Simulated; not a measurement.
**Si2W: the effect of functional**

The system is Si2W.

```
W Si
1.0
    -1.60690    1.60690    3.91495
     1.60690   -1.60690    3.91495
     1.60690    1.60690   -3.91495
W Si
1 2
Direct
  0.00000 0.00000 0.00000
  0.66530 0.66530 0.00000
  0.33470 0.33470 0.00000
```

Alike in all runs:

| Item | Value |
| --- | --- |
| Program | unnamed code |
| Task | band structure |
| Potentials or basis | all-electron LAPW, scalar-relativistic |
| Cutoff | 218 eV (chosen from the basis error) |
| Basis error allowed | 0.002 eV/atom |
| k mesh | 12 × 12 × 12 |
| Occupations | fermi-dirac, width 0.05 eV |
| Spin | no spin polarisation |

```csv
functional,pressure (GPa),largest force (eV/Å)
PBEsol,-2.0,0.02
LDA,?,?
r2SCAN,-1.3,0.02
PBE,3.3,0.07
```

What does the run with functional LDA give?

Pressure -5.8 GPa; largest force 0.05 eV/Å.

Time and hardware: 4 timed runs behind this (inputs of 3 atoms) took 37 to 44 s of wall time each, on 2 threads of Arm Neoverse V1. The hosts were shared with other jobs. The program was a development build.
